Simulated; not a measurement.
## ZnS with indium replacing Zn — gradients around a point defect

Defect: indium replacing Zn, cell charge +1, 32 atoms; a supercell of ZnS (space group P6_3mc) built from a structure deposited in the COD, with the ions relaxed around the defect (PBE).

```
CELL_PARAMETERS angstrom
7.64540 0.00000 0.00000
-3.82270 6.62111 0.00000
0.00000 0.00000 12.52000
ATOMIC_POSITIONS crystal
Zn 0.99997 0.99995 0.99256
Zn 0.99997 0.50003 0.99256
Zn 0.50000 0.00000 0.99836
Zn 0.50005 0.50003 0.99256
Zn 0.99589 0.99178 0.50431
Zn 0.99589 0.50411 0.50431
Zn 0.50000 0.00000 0.50285
Zn 0.50822 0.50411 0.50431
In 0.16667 0.33333 0.25142
Zn 0.17258 0.83629 0.25357
Zn 0.66371 0.32742 0.25357
Zn 0.66371 0.83629 0.25357
Zn 0.33389 0.16611 0.74938
Zn 0.33389 0.66777 0.74938
Zn 0.83223 0.16611 0.74938
Zn 0.83333 0.66667 0.74889
S 0.99214 0.98427 0.18260
S 0.99214 0.50786 0.18260
S 0.50000 0.00000 0.18655
S 0.51573 0.50786 0.18260
S 0.99997 0.99995 0.68880
S 0.99997 0.50003 0.68880
S 0.50000 0.00000 0.68786
S 0.50005 0.50003 0.68880
S 0.16667 0.33333 0.44819
S 0.16754 0.83377 0.43843
S 0.66623 0.33246 0.43843
S 0.66623 0.83377 0.43843
S 0.33388 0.16612 0.93703
S 0.33388 0.66775 0.93703
S 0.83225 0.16612 0.93703
S 0.83333 0.66667 0.93580
```

Atoms are numbered from 1 in the order listed; like atoms form one site, named after its first atom.

The defect sits at fractional position (0.1667, 0.3333, 0.2514).

Computed with an electronic-structure code: DFT, PBE, plane waves and PAW, scalar-relativistic, 420 eV cutoff, Γ-centred 3×3×2 k-points, Fermi–Dirac smearing 0.01 eV, cell charge +1.

V_zz is the principal component of the electric field gradient with the largest magnitude, η = (V_xx − V_yy)/V_zz and C_Q = eQV_zz/h.

Moments used: Q(115In) = 772.0 mb; Q(33S) = -69.40 mb; Q(67Zn) = 122.0 mb.

The last gradient column comes from a run on the pure host: its own cell of 8 atoms at the same lattice, PBE, 10×10×3 k-points, ions relaxed with PBE. Small differences can come from the two k-meshes.

(1) What gradients do the nuclei at and around the defect feel?

## Answers

(1) The run is not spin-polarised.

| site | atoms alike | distance (Å) | to the next image (Å) | V_zz (10²¹ V/m²) | η | C_Q (MHz) | V_zz (η) in the pure host |
| --- | --- | --- | --- | --- | --- | --- | --- |
| In | 1 | 0.00 | 7.65 | -1.15 | 0.00 | -21.4 | Zn -0.007 (0.00) |
| S25 | 1 | 2.46 | 8.03 | 5.22 | 0.00 | -8.76 | 0.18 (0.00) |
| S17 | 3 | 2.47 | 5.83 | 4.13 | 0.11 | -6.93 | 0.11 (0.00) |
| Zn10 | 3 | 3.82 | 3.82 | 2.10 | 0.72 | 6.19 | -0.007 (0.00) |
| Zn5 | 3 | 3.89 | 6.61 | 1.90 | 0.56 | 5.60 | 0.15 (0.00) |
| Zn1 | 3 | 3.92 | 6.68 | 2.76 | 0.06 | 8.15 | 0.15 (0.00) |
| S23 | 1 | 7.02 | 7.02 | 0.39 | 0.00 | -0.654 | 0.11 (0.00) |
| Zn16 | 1 | 7.63 | 7.63 | 0.39 | 0.00 | 1.15 | -0.007 (0.00) |

The nearest sites are listed, then the nearest (where missing) and the farthest of each element: 8 of 16 sites, with |V_zz| up to 1.09 on the others.

Against the pure host, among the host's own atoms, the gradient tensor moves most on S25 at 2.46 Å, by 5.04 along its most changed direction (V_zz from 0.18 to 5.22); on Zn16, the farthest listed (7.63 Å), it moves by 0.40. On S17 and Zn5 the largest value lies along another axis than in the host, so the two V_zz can't be compared directly.

The impurity has 4 S at 2.46–2.47 Å.

The defect repeats with the cell of 32 atoms, so it feels its images. Zn10, S23 and Zn16 lie about as near to a second image as to the first, so V_zz and η there (zeros too) aren't those beside a lone defect. The relaxation keeps the site symmetry 3m of the start, so the impurity can move only along its axis; a start off the site could end lower. A uniform background compensates the cell's charge. Without spin–orbit coupling (the program notes it for In) the gradients can shift by some per cent, and by up to a factor of two, as the program warns.

The relaxation (4 steps) took 3.2 min of wall time (3.2 min of CPU time) and 1.5 GiB at its peak, on 1 thread of Intel Xeon Platinum 8488C (Sapphire Rapids) (x86_64; 16 cores open to the job, memory cap 3.0 GiB, no GPU), a shared host with a load of 0.5 a core.
